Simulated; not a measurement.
# SrSnP: energy from the work of forces and stress

```yaml
crystal:
  lattice:
    - [4.38119, 0.00000, 0.00000]
    - [0.00000, 4.38119, 0.00000]
    - [0.00000, 0.00000, 8.98224]
  atoms:
    - { symbol: Sr, position: [0.00000, 0.50000, 0.66746] }
    - { symbol: Sr, position: [0.50000, 0.00000, 0.33254] }
    - { symbol: Sn, position: [0.50000, 0.00000, 0.94737] }
    - { symbol: Sn, position: [0.00000, 0.50000, 0.05263] }
    - { symbol: P, position: [0.00000, 0.50000, 0.32606] }
    - { symbol: P, position: [0.50000, 0.00000, 0.67394] }
```

These are results of DFT PBE, scalar-relativistic, plane waves, PAW, not measurements.

Cutoff 420 eV; k points 8×8×4 on the computed 6-atom cell (Γ-centred); Gaussian smearing, width 0.10 eV; no spin polarisation.

At the start the stress (GPa, compression positive, xx yy zz yz xz xy) is 0.31 0.31 1.33 0.00 0.00 0.00 and the forces (eV/Å) are Sr1 (0.00, 0.00, -0.03); Sr2 (0.00, 0.00, 0.03); Sn3 (0.00, 0.00, 0.17); Sn4 (0.00, 0.00, -0.17); P5 (0.00, 0.00, 0.23); P6 (0.00, 0.00, -0.23). Each variant moves atoms by u and then strains the cell by ε, so an atom ends at (r + u)(1 + ε); shears are tensor components, each standing twice in ε. The starting volume is 172.41 Å³.

Variant 1: strain (xx yy zz yz xz xy, %) 2.13 3.38 1.85 0.01 -1.00 0.85, moves (Å) Sr1 (-0.089, -0.022, 0.049); Sr2 (-0.020, -0.109, -0.413); Sn3 (0.050, 0.103, 0.053); Sn4 (-0.219, -0.073, 0.103); P5 (0.050, -0.013, 0.028); P6 (0.228, 0.115, 0.180). There the stress is -1.51 -1.42 3.46 -0.33 -0.18 0.66 GPa and the forces (eV/Å) are Sr1 (0.74, 0.35, -0.19); Sr2 (-0.03, 0.19, 1.38); Sn3 (-0.25, -0.23, -0.17); Sn4 (0.43, 0.22, -0.45); P5 (-0.15, -0.19, 0.40); P6 (-0.74, -0.35, -0.98).

Variant 2: strain (xx yy zz yz xz xy, %) 2.61 2.61 1.11 0.00 0.00 0.00, moves (Å) Sr1 (0.000, 0.000, -0.057); Sr2 (0.000, 0.000, 0.057); Sn3 (0.000, 0.000, -0.067); Sn4 (0.000, 0.000, 0.067); P5 (0.000, 0.000, -0.055); P6 (0.000, 0.000, 0.055). There the stress is -2.30 -2.30 3.52 0.00 0.00 0.00 GPa and the forces (eV/Å) are Sr1 (0.00, 0.00, 0.21); Sr2 (0.00, 0.00, -0.21); Sn3 (0.00, 0.00, 1.60); Sn4 (0.00, 0.00, -1.60); P5 (0.00, 0.00, 1.54); P6 (0.00, 0.00, -1.54).

Variant 3: strain (xx yy zz yz xz xy, %) -4.47 -4.47 -1.47 0.00 0.00 0.00, moves (Å) Sr1 (0.000, 0.000, -0.061); Sr2 (0.000, 0.000, 0.061); Sn3 (0.000, 0.000, -0.013); Sn4 (0.000, 0.000, 0.013); P5 (0.000, 0.000, -0.162); P6 (0.000, 0.000, 0.162). There the stress is 6.97 6.97 15.69 0.00 0.00 0.00 GPa and the forces (eV/Å) are Sr1 (0.00, 0.00, 0.17); Sr2 (0.00, 0.00, -0.17); Sn3 (0.00, 0.00, 3.01); Sn4 (0.00, 0.00, -3.01); P5 (0.00, 0.00, 3.53); P6 (0.00, 0.00, -3.53).

Variant 4: strain (xx yy zz yz xz xy, %) 1.12 1.12 2.62 0.00 0.00 0.00, moves (Å) Sr1 (0.000, 0.000, 0.005); Sr2 (0.000, 0.000, -0.005); Sn3 (0.000, 0.000, -0.054); Sn4 (0.000, 0.000, 0.054); P5 (0.000, 0.000, 0.089); P6 (0.000, 0.000, -0.089). There the stress is -1.10 -1.10 -3.30 0.00 0.00 0.00 GPa and the forces (eV/Å) are Sr1 (0.00, 0.00, -0.03); Sr2 (0.00, 0.00, 0.03); Sn3 (0.00, 0.00, -0.21); Sn4 (0.00, 0.00, 0.21); P5 (0.00, 0.00, -0.67); P6 (0.00, 0.00, 0.67).

Q: Estimate each change of free energy from forces and stresses by the trapezoid rule along the path (r + tu)(1 + tε), t from 0 to 1, and compare with the computed change.

A: The derivative of the energy along the path is −F·u(1 + tε) for the atoms and −V σ(1 + tε)⁻¹ : ε for the cell, with F, σ and V taken at t (σ positive in compression; 1 eV/Å³ = 160.2 GPa). Averaging t = 0 and t = 1 gives, in meV per atom:
| variant | work on atoms | work on cell | sum | computed |
| --- | --- | --- | --- | --- |
| 1 | 111.6 | -3.6 | 107.9 | 113.9 |
| 2 | 38.1 | 4.7 | 42.8 | 42.4 |
| 3 | 108.2 | 75.8 | 184.0 | 169.5 |
| 4 | 6.3 | 6.5 | 12.8 | 14.0 |

The rule is exact for a quadratic energy surface and overshoots a term ct³ by c/2, so the difference between the last two columns measures the net anharmonic part along the path (terms of opposite sign can cancel, and the finite basis adds a little): 1 to 9 % here.

Run times: 5 timed runs behind this (PBE single point; inputs of 6 atoms) needed 9.5 to 62 s of wall time each (median 13 s), on 1 to 2 threads of Arm Neoverse V2 (where recorded). Some hosts were shared with other jobs. The program was a development build.
